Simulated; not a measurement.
## FeO: the effect of starting spin order

FeO:

```
CELL_PARAMETERS angstrom
-1.60210 1.60210 2.08339
1.60210 -1.60210 2.08339
1.60210 1.60210 -2.08339
ATOMIC_POSITIONS crystal
Fe 0.00000 0.00000 0.00000
O 0.50000 0.50000 0.00000
```

The cell comes from a database or a generator and needn't be the stable form of this composition.

Alike in all runs:

| Quantity | Value |
| --- | --- |
| Program | unnamed code |
| Task | single point |
| Functional | PBE |
| Potentials or basis | built-in PAW |
| Cutoff | 420 eV (not typed: the program's choice for these potentials) |
| k mesh | 12 × 12 × 12 |
| Occupations | fermi-dirac, width 0.05 eV |

**Question.** One run gave: energy over the lowest run 803.5 meV/atom; pressure -29.8 GPa; final net moment 0.00 μB; final largest site moment 0.00 μB. Which starting spin order did it use?
A. fm
B. spin off
C. random

**Answer.** B.

```tsv
starting spin order	spin	starting moments	energy over the lowest run (meV/atom)	pressure (GPa)	final net moment (μB)	final largest site moment (μB)
spin off	no spin polarisation	-	803.5	-29.8	0.00	0.00
fm	collinear spin, ferromagnetic start	[3.0, 0.0] μB	0.0	-8.7	4.00	3.40
random	collinear spin, random start	[-2.68, 0.0] μB	0.0	-8.7	-4.00	3.40
```

Caveats: a cell with one magnetic atom can't hold antiferromagnetic order, which such compounds often take (some runs); the pressure on the cell as given is tens of GPa (some runs).

Timing: 3 timed runs behind this (PBE single point; inputs of 2 atoms) needed 1.2 to 4.6 s of wall time each, on 2 threads of Arm Neoverse V2. Launch command: `dft run input.yaml --threads 2 --pin off --max-ram 5632MiB --backend cpu --events-out ev --progress --plain --runs-dir out`. The hosts were shared, so the times are rough. The program was a development build.
